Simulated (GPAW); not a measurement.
WC (Qusongite): relaxation of cell and atoms with rSCAN+D3(BJ)

Crystal: WC (Qusongite).

```
CELL_PARAMETERS angstrom
2.90650 0.00000 0.00000
-1.45325 2.51710 0.00000
0.00000 0.00000 2.83660
ATOMIC_POSITIONS crystal
W 0.00000 0.00000 0.00000
C 0.66667 0.33333 0.50000
```

```yaml
Program: GPAW 26.7.0
Task: relaxation of cell and atoms
Functional: rSCAN
Dispersion: D3(BJ)
Potentials_or_basis: GPAW PAW data sets (gpaw-data 1.2.1)
Cutoff: 800 eV
Basis: pw
k_mesh: 7 × 7 × 7
Occupations: fermi-dirac, width 0.05 eV
Spin: no spin polarisation
Target_pressure: 1 GPa
Maxiter: 150
Optimizer: FIRE
Fmax: 0.02 eV/Å
Max_steps: 60
Target_pressure: 1 GPa
```

| Property | Result |
| --- | --- |
| Relaxed volume | 10.25 Å³/atom |
| Relaxed cell | a = 2.896 Å, b = 2.896 Å, c = 2.823 Å, α = 90.00°, β = 90.00°, γ = 120.00° |
| Space group after relaxing (to 0.05 Å) | P-6m2 (No. 187) |
| Energy change on relaxing (the enthalpy is what falls) | -1.0 meV/atom |
| Ionic steps | 6 |
| Pressure after relaxing | 1.1 GPa |
| Band gap on the k mesh | none (metal or under the smearing width) |
| Dispersion energy per atom | -0.275 eV |

Stress tensor (GPa, compression positive):
```
1.06 0.00 0.00
0.00 1.06 0.00
0.00 0.00 1.25
```

Step by step:
| step | energy change (eV) | largest force (eV/Å) | pressure (GPa) | volume (Å³) |
| --- | --- | --- | --- | --- |
| 1 | 0.0000 | 0.0000 | -4.00 | 20.75 |
| 2 | -0.0018 | 0.0000 | -1.99 | 20.65 |
| 3 | -0.0019 | 0.0000 | 1.30 | 20.49 |
| 4 | -0.0019 | 0.0000 | 1.26 | 20.49 |
| 5 | -0.0019 | 0.0000 | 1.20 | 20.50 |
| 6 | -0.0020 | 0.0000 | 1.12 | 20.50 |

Final structure:
```
W C
1.0
     2.89555    0.00000    0.00000
    -1.44778    2.50762    0.00000
     0.00000    0.00000    2.82336
W C
1 1
Direct
  0.00000 0.00000 0.00000
  0.66667 0.33333 0.50000
```

Levels at points of the mesh, in eV from the Fermi level:
```csv
k point,band 6,band 7,band 8,band 9,band 10,band 11,band 12,band 13
"(0.00, 0.00, 0.00)",-4.67,-3.67,-3.67,-0.05,3.32,3.32,5.87,5.87
```

Wall time 2.1 min on 1 thread of Intel(R) Xeon(R) Platinum 8488C (Sapphire Rapids) (shared host), peak memory 0.85 GiB.

Caveat: the real-space grid changes only in steps as the cell moves; the PAW data sets were made with another functional, which shifts forces and pressure a little; pairwise dispersion overbinds metals, which lowers pressure and volume. The run has no spin-orbit coupling, so splittings on W are missing.
